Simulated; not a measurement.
A 2-atom cell of MgSe (F-43m) from a materials database (r2SCAN geometry), in the program:

```cif
data_structure
_symmetry_space_group_name_H-M 'F-43m'
_symmetry_Int_Tables_number 216
_cell_length_a 5.9471
_cell_length_b 5.9471
_cell_length_c 5.9471
_cell_angle_alpha 90.000
_cell_angle_beta 90.000
_cell_angle_gamma 90.000
_cell_volume 210.34
loop_
_atom_site_label
_atom_site_type_symbol
_atom_site_symmetry_multiplicity
_atom_site_Wyckoff_symbol
_atom_site_fract_x
_atom_site_fract_y
_atom_site_fract_z
_atom_site_occupancy
Mg1 Mg 4 a 0.00000 0.00000 0.00000 1
Se1 Se 4 d 0.25000 0.25000 0.75000 1
```

G0W0@PBE with 197 empty bands, a screening cutoff of 140 eV and a 4×4×4 mesh (PAW, contour deformation) gives 4.086 eV over the mesh points, from a PBE gap of 2.641 eV; it sums over 210 bands with 181 plane waves in the screening and a wave cutoff of 420 eV. The G0W0 figures hold for the stated bands, cutoff and mesh and aren't extrapolated. (Simulation; spin polarisation is off.)

**Question.** Estimate the gap with potentials of the kind norm-conserving.

**Answer.** 4.059 eV (-0.027 eV), from a Kohn-Sham gap of 2.633 eV.

**Question.** Another run gave a Kohn-Sham gap of 2.641 eV and a G0W0 gap of 3.979 eV, summing over 98 bands with 65 plane waves in the screening and a wave cutoff of 420 eV. What was changed?

**Answer.** Empty bands 85, screening cutoff 80 eV. The counts of bands and plane waves show it.

Spin-orbit coupling is left out.

Time and hardware: 3 timed runs behind this (inputs of 2 atoms) took 7.7 to 71 s of wall time each, on 2 threads of Arm Neoverse V1. Launch command: `dft run input.yaml --threads 2 --pin off --max-ram 3686MiB --backend cpu --events-out ev --progress --plain --runs-dir out`. The hosts were shared with other jobs. The program was a development build.
